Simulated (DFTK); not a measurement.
# TiS2 under changes of volume

One of the cells (19.139 Å³/atom); the others are scaled copies at fixed shape and fractional positions:

```xyz
3
Lattice="3.4120 0.0000 0.0000 -1.7060 2.9549 0.0000 0.0000 0.0000 5.6950" Properties=species:S:1:pos:R:3 pbc="T T T"
Ti    0.0000    0.0000    0.0000
S     1.7060    0.9850    4.2713
S     0.0000    1.9699    1.4238
```

| Property | Result |
| --- | --- |
| Program | DFTK 0.8.2 |
| Functional | PBEsol |
| Potentials or basis | dojo.nc.sr.pbesol.v0_4_1.standard.upf (PBEsol) |
| Cutoff | 1143 eV |
| k mesh | 9 × 9 × 5 |
| Occupations | fermi-dirac, width 0.05 eV |
| Spin | no spin polarisation |

```csv
volume (Å³/atom),energy over the lowest point (meV/atom),pressure (GPa),largest force (eV/Å)
17.991,3.72,2.7,0.453
18.374,0.00,0.4,0.192
18.756,1.55,-1.7,0.050
19.139,?,?,?
19.522,18.45,-5.3,0.485
19.905,32.90,-6.8,0.679
20.287,50.83,-8.2,0.859
```

What does the run at 19.139 Å³/atom give?

Energy over the lowest point 7.86 meV/atom; pressure -3.6 GPa; largest force 0.276 eV/Å.

Worked out: A Birch-Murnaghan fit of order 3 (a polynomial in V^(-2/3)) to the other rows has its minimum at 18.45 Å³/atom with B0 = V·E''(V) = 104 GPa and B' = 4.0 at fixed shape and positions, which overstates the stiffness. It gives 7.85 meV/atom at 19.139 Å³/atom, against the run's 7.86, and -dE/dV = -3.6 GPa, against -3.6.

Energies are extrapolated to zero smearing.

Cost: 7 timed runs behind this (PBEsol single point; inputs of 3 atoms) took 2.4 to 3.4 min of wall time each (median 2.6 min), on one thread of Intel Xeon Platinum 8488C (Sapphire Rapids). Launch command: `julia --threads=1 run.jl`. The hosts were shared with other jobs.
